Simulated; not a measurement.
TiSi under changes of volume

One of the cells (14.684 Å³/atom); the others are scaled copies at fixed shape and fractional positions:

```
CELL_PARAMETERS angstrom
3.79895 0.00000 0.00000
0.00000 1.80670 2.13948
0.00000 -1.80670 2.13948
ATOMIC_POSITIONS crystal
Ti 0.00000 0.04484 0.04484
Si 0.50000 0.55666 0.55666
```

The cell comes from a database or a generator and needn't be the stable form of this composition.

| Item | Value |
| --- | --- |
| Program | unnamed code |
| Functional | PBEsol |
| Potentials or basis | all-electron LAPW, scalar-relativistic |
| Cutoff | 256 eV (chosen from the basis error) |
| Basis error allowed | 0.0005 eV/atom |
| k mesh | 7 × 10 × 10 |
| Occupations | fermi-dirac, width 0.05 eV |
| Spin | no spin polarisation |

```tsv
volume (Å³/atom)	energy over the lowest point (meV/atom)	pressure (GPa)	largest force (eV/Å)
13.803	5.29	4.6	0.060
14.097	0.00	1.3	0.054
14.391	0.51	-1.8	0.048
14.684	6.28	-4.5	0.042
14.978	16.80	-6.9	0.035
15.272	?	?	?
15.566	50.24	-11.1	0.024
```

What does the run at 15.272 Å³/atom give?

Energy over the lowest point 31.59 meV/atom; pressure -9.1 GPa; largest force 0.029 eV/Å.

Worked out: A Birch-Murnaghan fit of order 3 (a polynomial in V^(-2/3)) to the other rows has its minimum at 14.21 Å³/atom with B0 = V·E''(V) = 147 GPa and B' = 4.0 at fixed shape and positions, which overstates the stiffness. It gives 31.59 meV/atom at 15.272 Å³/atom, against the run's 31.59, and -dE/dV = -9.1 GPa, against -9.1.

Energies are extrapolated to zero smearing.

Time and hardware: 7 timed runs behind this (PBEsol single point; inputs of 2 atoms) needed 24 to 27 s of wall time each (median 25 s), on one thread of Arm Neoverse V1. Launch command: `dft run input.yaml --threads 1 --pin off --max-ram 3072MiB --backend cpu --events-out ev --progress --plain --runs-dir out`. The hosts were shared with other jobs. The program was a development build.
